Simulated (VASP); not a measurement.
# TaC (Fm-3m) in VASP: further runs

The runs below take TaC through single point, atomic charges, with PBE.

Everything below comes from runs of VASP 6.6.1. Logs are shortened: lines on timing, memory, paths and dates and some standing lists are left out, and cuts for length are marked.

## 1. Starting point

The structure is cubic, space group Fm-3m (No. 225). The conventional cell has a = 4.446 Å, b = 4.446 Å, c = 4.446 Å, α = 90.00°, β = 90.00°, γ = 90.00°. Around Ta (site symmetry m-3m) lie 6 C at 2.22 Å. Around C (site symmetry m-3m) lie 6 Ta at 2.22 Å.

## 2. Single point, PBE

File INCAR:

```
ALGO = Normal ; EDIFF = 1E-6
ENCUT = 450 ; GGA = PE
ISIF = 2 ; ISMEAR = 0
LASPH = T ; LCHARG = T
LELF = T ; LREAL = F
LVHAR = T ; LWAVE = F
NBANDS = 16 ; NELM = 100
PREC = Accurate ; SIGMA = 0.02
```

File KPOINTS:

```
k-points
0
Gamma
  5 5 5
```

File POSCAR:

```
TaC
1.0
    0.0000000000      2.2230000000      2.2230000000
    2.2230000000      0.0000000000      2.2230000000
    2.2230000000      2.2230000000      0.0000000000
Ta C
1 1
Direct
    0.0000000000      0.0000000000      0.0000000000
    0.5000000000      0.5000000000      0.5000000000
```

Potentials or basis: VASP PAW PBE potentials, release 64 (Ta_sv_GW, C_GW).

Command:

```bash
cat potpaw_PBE.64/Ta_sv_GW/POTCAR potpaw_PBE.64/C_GW/POTCAR > POTCAR
mpirun -np 1 vasp_std > vasp.out
```

OUTCAR:

```text
EDIFF = 1E-6
   ENCUT = 450
   GGA = PE
   ISIF = 2
   ISMEAR = 0
   LASPH = T
   LREAL = F
   NELM = 100
   PREC = Accurate

 ion  position               nearest neighbor table
   1  0.000  0.000  0.000-   2 2.22   2 2.22   2 2.22   2 2.22   2 2.22   2 2.22
   2  0.500  0.500  0.500-   1 2.22   1 2.22   1 2.22   1 2.22   1 2.22   1 2.22

  LATTYP: Found a face centered cubic cell.
 ALAT       =     4.4460000000

  Lattice vectors:

 A1 = (   0.0000000000,   2.2230000000,   2.2230000000)
 A2 = (   2.2230000000,   0.0000000000,   2.2230000000)
 A3 = (   2.2230000000,   2.2230000000,   0.0000000000)

Analysis of symmetry for initial positions (statically):
=====================================================================
 Subroutine PRICEL returns:
 Original cell was already a primitive cell.

 Routine SETGRP: Setting up the symmetry group for a
 face centered cubic supercell.

 Subroutine GETGRP returns: Found 48 space group operations
 (whereof 48 operations were pure point group operations)
 out of a pool of 48 trial point group operations.

The static configuration has the point symmetry O_h .

Analysis of symmetry for dynamics (positions and initial velocities):
=====================================================================
 Subroutine PRICEL returns:
 Original cell was already a primitive cell.

 Routine SETGRP: Setting up the symmetry group for a
 face centered cubic supercell.

 Subroutine GETGRP returns: Found 48 space group operations
 (whereof 48 operations were pure point group operations)
 out of a pool of 48 trial point group operations.

The dynamic configuration has the point symmetry O_h .

 Subroutine INISYM returns: Found 48 space group operations
 (whereof 48 operations are pure point group operations),
 and found     1 'primitive' translations

----------------------------------------------------------------------------------------

                                     Primitive cell

  volume of cell :      21.9709

  direct lattice vectors                    reciprocal lattice vectors
     0.000000000  2.223000000  2.223000000    -0.224921278  0.224921278  0.224921278
     2.223000000  0.000000000  2.223000000     0.224921278 -0.224921278  0.224921278
     2.223000000  2.223000000  0.000000000     0.224921278  0.224921278 -0.224921278

  length of vectors
     3.143796749  3.143796749  3.143796749     0.389575080  0.389575080  0.389575080

  position of ions in fractional coordinates (direct lattice)
     0.000000000  0.000000000  0.000000000
     0.500000000  0.500000000  0.500000000

  ion indices of the primitive-cell ions
   primitive index   ion index
                 1           1
                 2           2

----------------------------------------------------------------------------------------

 KPOINTS: k-points

Automatic generation of k-mesh.
 Grid dimensions read from file:
 generate k-points for:    5    5    5

 Generating k-lattice:

  Cartesian coordinates                     Fractional coordinates (reciprocal lattice)
    -0.044984256  0.044984256  0.044984256     0.200000000  0.000000000  0.000000000
     0.044984256 -0.044984256  0.044984256     0.000000000  0.200000000  0.000000000
     0.044984256  0.044984256 -0.044984256     0.000000000  0.000000000  0.200000000

  Length of vectors
     0.077915016  0.077915016  0.077915016

  Shift w.r.t. Gamma in fractional coordinates (k-lattice)
     0.000000000  0.000000000  0.000000000

 Subroutine IBZKPT returns following result:
 ===========================================

 Found     10 irreducible k-points:

 Following reciprocal coordinates:
            Coordinates               Weight
  0.000000  0.000000  0.000000      1.000000
  0.200000  0.000000  0.000000      8.000000
  0.400000  0.000000  0.000000      8.000000
  0.200000  0.200000  0.000000      6.000000
  0.400000  0.200000  0.000000     24.000000
 -0.400000  0.200000  0.000000     24.000000
 -0.200000  0.200000  0.000000     12.000000
  0.400000  0.400000  0.000000      6.000000
 -0.400000  0.400000  0.000000     12.000000
 -0.400000  0.400000  0.200000     24.000000
   k-points           NKPTS =     10   k-points in BZ     NKDIM =     10   number of bands    NBANDS=     16
   number of dos      NEDOS =    301   number of ions     NIONS =      2
   total plane-waves  NPLWV =  13824
   dimension x,y,z NGX =    24 NGY =   24 NGZ =   24
   dimension x,y,z NGXF=    48 NGYF=   48 NGZF=   48
   ions per type =               1   1
   NGX,Y,Z   is equivalent  to a cutoff of  12.69, 12.69, 12.69 a.u.
   NGXF,Y,Z  is equivalent  to a cutoff of  25.38, 25.38, 25.38 a.u.
 SYSTEM =  unknown system
   PREC   = accura    normal or accurate (medium, high low for compatibility)
   ISTART =      0    job   : 0-new  1-cont  2-samecut
   ICHARG =      2    charge: 1-file 2-atom 10-const
   ISPIN  =      1    spin polarized calculation?
   LNONCOLLINEAR =      F non collinear calculations
   LSORBIT =      F    spin-orbit coupling
   LASPH  =      T    aspherical Exc in radial PAW
   ENCUT  =  450.0 eV  33.07 Ry    5.75 a.u.   5.44  5.44  5.44*2*pi/ulx,y,z
   NELM   =    100;   NELMIN=  2; NELMDL= -5     # of ELM steps
   EDIFF  = 0.1E-05   stopping-criterion for ELM
   LREAL  =      F    real-space projection
   EDIFFG = 0.1E-04   stopping-criterion for IOM
   NSW    =      0    number of steps for IOM
   IBRION =     -1    ionic relax: 0-MD 1-quasi-New 2-CG
   NFREE  =      0    steps in history (QN), initial steepest desc. (CG)
   ISIF   =      2    stress and relaxation
   ISYM   =      2    0-nonsym 1-usesym 2-fastsym
   POTIM  = 0.5000    time-step for ionic-motion
   TEBEG  =    0.0;   TEEND  =   0.0 temperature during run
   PSTRESS=    0.0 pullay stress
   NELECT =      17.0000    total number of electrons
   NUPDOWN=      -1.0000    fix difference up-down
   EMIN   =  10.00;   EMAX   =-10.00  energy-range for DOS
   EFERMI =   0.00;   METHOD = LEGACY
   ISMEAR =     0;   SIGMA  =   0.02  broadening in eV -4-tet -1-fermi 0-gaus
   EFERMI_NEDOS =   21; number of points for ismear=-14 and -15
   IALGO  =     38    algorithm
   IMIX   =      4    mixing-type and parameters
     AMIX     =   0.40;   BMIX     =  1.00
     AMIX_MAG =   1.60;   BMIX_MAG =  1.00
  volume/ion in A,a.u.               =      10.99        74.13
  Fermi-wavevector in a.u.,A,eV,Ry     =   1.502940  2.840145 30.733234  2.258829
  Thomas-Fermi vector in A             =   2.614115
   LORBIT       =      0    0 simple, 1 ext, 2 COOP (PROOUT), +10 PAW based schemes
   GGA     = PE    functional components
   LHFCALC =     F    Hartree Fock is set to
   AEXX    =    0.0000 exact exchange contribution
   IVDW    =     0    specifies the selected vdW correction
   LEPSILON=     F    determine dielectric tensor
   LRPA    =     F    only Hartree local field effects (RPA)
 non-spin polarized calculation
 Gauss-broadening in eV      SIGMA  =   0.02
  energy-cutoff  :      450.00
  volume of cell :       21.97
 maximum number of plane-waves:       531
 NGX is ok and might be reduce to    24
   NGX = 11   NGY = 11   NGZ = 11

 number of electron      16.9999998 magnetization

 Free energy of the ion-electron system (eV)
  ---------------------------------------------------
  ext. energy  EPLUGINS =         0.00000000
  ---------------------------------------------------
  free energy    TOTEN  =       -24.72801202 eV

  energy without entropy =      -24.72679069  energy(sigma->0) =      -24.72740136

 E-fermi :  12.5093     XC(G=0): -13.5585

 val. band max:       12.5011472964   @ k =   0.2000   0.0000   0.0000
 cond. band min:      12.8850386286   @ k =  -0.2000   0.2000   0.0000
 fundamental gap:      0.3838913322
 Fermi energy:        12.5093373163

 k-point     1 :       0.0000    0.0000    0.0000
  band No.  band energies     occupation
      1     -56.2287      2.00000
      2     -22.4524      2.00000
      3     -22.4524      2.00000
      4     -22.4524      2.00000
      5      -2.2618      2.00000
      6      11.2452      2.00000
[... 8 lines left out ...]
     15      22.4210      0.00000
     16      36.5967      0.00000

 k-point     2 :       0.2000    0.0000    0.0000
  band No.  band energies     occupation
      1     -56.2122      2.00000
      2     -22.7124      2.00000
      3     -22.4775      2.00000
      4     -22.4775      2.00000
      5      -1.1901      2.00000
      6       8.2413      2.00000
[... 8 lines left out ...]
     15      24.7422      0.00000
     16      30.8292      0.00000

 k-point     3 :       0.4000    0.0000    0.0000
  band No.  band energies     occupation
      1     -56.1856      2.00000
      2     -23.1136      2.00000
      3     -22.5197      2.00000
      4     -22.5197      2.00000
      5       1.2905      2.00000
      6       4.8232      2.00000
[... 8 lines left out ...]
     15      26.1033      0.00000
     16      26.1033      0.00000

 k-point     4 :       0.2000    0.2000    0.0000
  band No.  band energies     occupation
      1     -56.2068      2.00000
      2     -22.6914      2.00000
      3     -22.5391      2.00000
      4     -22.5391      2.00000
      5      -0.9868      2.00000
      6       7.2612      2.00000
[... 8 lines left out ...]
     15      25.6819      0.00000
     16      30.5393      0.00000

 k-point     5 :       0.4000    0.2000    0.0000
  band No.  band energies     occupation
      1     -56.1836      2.00000
      2     -22.9825      2.00000
      3     -22.6188      2.00000
      4     -22.5923      2.00000
      5       0.4422      2.00000
      6       5.8825      2.00000
[... 8 lines left out ...]
     15      24.7101      0.00000
     16      27.5938      0.00000

 k-point     6 :      -0.4000    0.2000    0.0000
  band No.  band energies     occupation
      1     -56.1747      2.00000
      2     -23.0782      2.00000
      3     -22.7117      2.00000
      4     -22.5643      2.00000
      5       1.5038      2.00000
      6       4.8771      2.00000
[... 8 lines left out ...]
     15      25.4274      0.00000
     16      26.2623      0.00000

 k-point     7 :      -0.2000    0.2000    0.0000
  band No.  band energies     occupation
      1     -56.1924      2.00000
      2     -22.8967      2.00000
      3     -22.6454      2.00000
      4     -22.4933      2.00000
      5       0.1971      2.00000
      6       6.2352      2.00000
[... 8 lines left out ...]
     15      26.1548      0.00000
     16      26.5256      0.00000

 k-point     8 :       0.4000    0.4000    0.0000
  band No.  band energies     occupation
      1     -56.1713      2.00000
      2     -23.0422      2.00000
      3     -22.6803      2.00000
      4     -22.6803      2.00000
      5      -0.0803      2.00000
      6       7.2051      2.00000
[... 8 lines left out ...]
     15      24.9337      0.00000
     16      29.6026      0.00000

 k-point     9 :      -0.4000    0.4000    0.0000
  band No.  band energies     occupation
      1     -56.1658      2.00000
      2     -23.0261      2.00000
      3     -22.8177      2.00000
      4     -22.6632      2.00000
      5       0.3667      2.00000
      6       7.1518      2.00000
[... 8 lines left out ...]
     15      24.5649      0.00000
     16      27.8769      0.00000

 k-point    10 :      -0.4000    0.4000    0.2000
  band No.  band energies     occupation
      1     -56.1692      2.00000
      2     -22.9827      2.00000
      3     -22.8147      2.00000
      4     -22.6564      2.00000
      5       0.7983      2.00000
      6       6.3851      2.00000
[... 8 lines left out ...]
     15      24.9634      0.00000
     16      26.3911      0.00000

------------------------ aborting loop because EDIFF is reached ----------------------------------------

  FORCE on cell =-STRESS in cart. coord.  units (eV):
  Direction    XX          YY          ZZ          XY          YZ          ZX
  --------------------------------------------------------------------------------------
  -------------------------------------------------------------------------------------
  Total        0.6699312      0.6699312      0.6699312      0.0000000     -0.0000000      0.0000000
  in kB       48.8531286     48.8531286     48.8531286      0.0000000     -0.0000000      0.0000000
  external PRESSURE =      48.8531286 kB  Pullay stress =       0.0000000 kB

 VOLUME and BASIS-vectors are now :
 -----------------------------------------------------------------------------
  energy-cutoff  :      450.00
  volume of cell :       21.97
      direct lattice vectors                 reciprocal lattice vectors
     0.000000000  2.223000000  2.223000000    -0.224921278  0.224921278  0.224921278
     2.223000000  0.000000000  2.223000000     0.224921278 -0.224921278  0.224921278
     2.223000000  2.223000000  0.000000000     0.224921278  0.224921278 -0.224921278

 POSITION                                       TOTAL-FORCE (eV/Angst)
 -----------------------------------------------------------------------------------
      0.00000      0.00000      0.00000        -0.000000      0.000000     -0.000000
      2.22300      2.22300      2.22300         0.000000     -0.000000      0.000000
 -----------------------------------------------------------------------------------
    total drift:                                0.000000     -0.000000     -0.000000

  FREE ENERGIE OF THE ION-ELECTRON SYSTEM (eV)
  ---------------------------------------------------
  free  energy   TOTEN  =       -24.7280120241 eV

  energy  without entropy=      -24.7267906881  energy(sigma->0) =      -24.72740136
```

Run time: 6.5 s. Hardware: 1 thread of Intel Xeon Platinum 8488C (Sapphire Rapids), shared host; peak memory 0.14 GiB.

What came out:

| Item | Value |
| --- | --- |
| Free energy | -24.7280 eV |
| Band gap on the k mesh | none (metal or under the smearing width) |

Caveat: the k mesh is coarse (spacing up to 0.49 Å⁻¹), so the values aren't converged; the cutoff is under 1.25 times the usual one of these potentials, so pressure, stress and relaxed cells hold a basis-set (Pulay) error. Spin-orbit coupling is left out, which matters for the levels of Ta.

## 3. Atomic charges, PBE

File INCAR:

```
SYSTEM = TaC
PREC = Accurate
ENCUT = 520
EDIFF = 1E-6
ISMEAR = 0
SIGMA = 0.02
LREAL = .False.
LASPH = .True.
NELM = 100
ALGO = Fast
ISIF = 2
LWAVE = .False.
LCHARG = .False.
GGA = PE
LORBIT = 10
```

File KPOINTS:

```
Automatic mesh
0
Gamma
  10 10 10
  0 0 0
```

POSCAR is that of step 2.

Potentials or basis: VASP PAW PBE potentials, release 64 (Ta_pv, C).

Command:

```bash
cat potpaw_PBE.64/Ta_pv/POTCAR potpaw_PBE.64/C/POTCAR > POTCAR
mpirun -np 1 vasp_std > vasp.out
```

It took 6.9 s on 1 thread of Intel Xeon Platinum 8559C (Emerald Rapids), shared host; peak memory 0.14 GiB.

Results (log left out):

| Item | Value |
| --- | --- |
| Free energy | -22.2015 eV |
| Pressure | 7.3 GPa |
| Band gap on the k mesh | none (metal or under the smearing width) |
| Valence electrons inside the program's atomic spheres | Ta 8.98; C 2.46 |

Levels at points of the mesh, in eV from the Fermi level:
| k point | band 4 | band 5 | band 6 | band 7 | band 8 | band 9 | band 10 | band 11 |
| --- | --- | --- | --- | --- | --- | --- | --- | --- |
| (0.00, 0.00, 0.00) | -14.78 | -1.26 | -1.26 | -1.26 | -0.41 | -0.41 | -0.41 | 0.75 |
| (0.50, 0.00, 0.00) | -10.30 | -8.70 | -5.44 | -5.44 | 2.84 | 2.84 | 3.82 | 5.50 |
| (0.50, 0.50, 0.00) | -12.68 | -4.55 | -4.50 | -1.69 | -1.69 | 2.72 | 4.22 | 4.22 |

Spin-orbit coupling is left out, which matters for the levels of Ta.
